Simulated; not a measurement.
An input:

```yaml
crystal:
  lattice:
    - [-1.9902413774, 1.9945215872, 1.6185191557]
    - [1.9945215872, -1.9902413774, 1.6185191557]
    - [1.989380656, 1.989380656, -1.6133308223]
  atoms:
    - { symbol: Pa, position: [0.0, 0.0, 0.0] }
hamiltonian:
  xc: rpbe
  pseudopotentials:
    kind: paw
    paw:
      Pa: "pseudopotentials/Pa.paw"
basis:
  ecutwfc: 420
  fft_grid_basis: typed
kpoints:
  mp_grid: { grid: [20, 20, 18], shift: [0, 0, 0] }
magnetization:
  spin_polarized: false
scf:
  occupations: { method: fermi_dirac, width: 0.1 }
```

Output

```
band count auto-derived: 16 (N_el = 13.0; filled up to band 7; 11 by the electrons, moments and atoms)
Engine: dft, aarch64-unknown-linux-gnu
Pseudopotentials: kind: paw
Pseudopotential: Pa, paw, valence charge 13, recommended cutoff 420 eV (normal) 
Functional definition: RPBE
  parameter kappa = 0.804
  parameter beta = 0.06672455060314922
  exchange = rpbe_x(kappa = kappa, mu = beta*pi^2/3)
  correlation = pbe_c(beta = beta)
Crystal: 1 atoms, lattice volume = 25.688 Å³
Basis set: ecut = 420 eV, 525 PW (Γ)
Bands: 16, of which v1, the nominal top of the filled ones, is band 7 counted from 1 (6 counted from 0)
Symmetry: 4 space group operations
Space group: C2/m (ITA 12), of the structure as read, at distance tolerance 3.0e-5 Å
k-points: 1902 of 7200
Non-local potential: Pa, projectors of the file, l = 0: 3, l = 1: 2, l = 2: 2, l = 3: 3
PAW form: soft (Blöchl's): semilocal exchange-correlation on the pseudo side does not see the compensation charge
PAW frozen core: Pa, regenerated for the run's functional, and the local potential with it (the file was generated under x = pbe(κ = 0.804, μ = 0.2195149727645171), c = pbe(β = 0.06672455060314922))
PAW one-centre angular grid: Pa, 590 points (default); XC on 64 Gauss nodes
Initial density: superposition of atomic densities (neutral atoms: chi_scale 0, normalization atom), corrected by the library's trained network
Initial wavefunctions: pseudopotential atomic-orbital guess
Functional: x = rpbe, c = pbe(β = 0.06672455060314922)
SCF iter   1: F=—  HF=-13666.357100 eV  |F-HF|=—  |Δ(HF+E_count)|=         —  Δρ=1.04e-2  dr2=7.28e-3  ethr=1.77e-3  ⟨swp⟩=5.7  Hψ=173455  notcnv=0
SCF iter   2: F=—  HF=-13666.362313 eV  |F-HF|=—  |Δ(HF+E_count)|=   5.21e-3  Δρ=6.11e-3  dr2=2.49e-3  ethr=5.60e-5  ⟨swp⟩=1.0  Hψ=45945  notcnv=0
SCF iter   3: F=—  HF=-13666.365009 eV  |F-HF|=—  |Δ(HF+E_count)|=   2.70e-3  Δρ=4.98e-4  dr2=4.28e-5  ethr=1.91e-5  ⟨swp⟩=2.0  Hψ=40948  notcnv=0
SCF iter   4: F=—  HF=-13666.365012 eV  |F-HF|=—  |Δ(HF+E_count)|=   3.91e-6  Δρ=1.46e-4  dr2=3.39e-6  ethr=3.30e-7  ⟨swp⟩=2.5  Hψ=42493  notcnv=0
iter 5 did not close the SCF: its close was put off for the readings that it lacked (scf_convergence_deferred on its scf_iter line)
SCF iter   5: F=-13666.365013 eV  HF=-13666.365013 eV  |F-HF|=6.76e-8  |Δ(HF+E_count)|=   4.35e-7  Δρ=2.60e-5  dr2=7.46e-8  ethr=2.61e-8  ⟨swp⟩=2.0  Hψ=38469  notcnv=0
SCF iter   6: F=-13666.365013 eV  HF=-13666.365013 eV  |F-HF|=1.92e-9  |Δ(HF+E_count)|=   7.62e-8  Δρ=4.26e-6  dr2=1.84e-9  ethr=5.74e-10  ⟨swp⟩=1.0  Hψ=81096  notcnv=0
SCF 1 converged in 6 iterations: F = -13666.365013 eV  dr2 = 1.84e-9
SCF converged after 6 iterations
Free energy (F): -13666.365013 eV
Harris-Foulkes:  -13666.365013 eV  (|F-HF|=1.92e-9)
Internal energy: -13666.282997 eV  (E = F + TS)
E sigma→0 (E₀):  -13666.324005 eV
Entropy (-TS):   -0.082016 eV (-82.016 meV/atom)
Fermi energy:    19.504517 eV
--- Per-component energies (eV) ---
  E_band       = 55.109193
  E_kinetic    = 250.608610
  E_local      = -299.779841  (includes V_loc(G=0)·N_el)
  E_nonlocal   = 189.518366
  E_hartree    = 97.142365
  E_xc         = -236.208600
  E_vxc        = -179.603442  (∫ρ·V_xc dr)
  E_paw        = -12478.574766  (= ΣΔE_a)
  E_vpaw       = -99.919132  (= ΣTr[D̂ρ^β])
  E_aug_tail   = 0.000004  (compensation charges beyond the density's cutoff)
  E_ewald      = -1188.951868
  E_core_change = -0.037266  (= ΣΔE_core)
  E_smearing   = -0.082016  (= −TS)
  E_closure    = 0.000000  (closes the sum)
  Σ components = -13666.365013   (vs F -13666.365013, Δ=0.00e0)
```

Run time: the run behind this took 13 s on 4 threads (processor not recorded). The program was a development build.
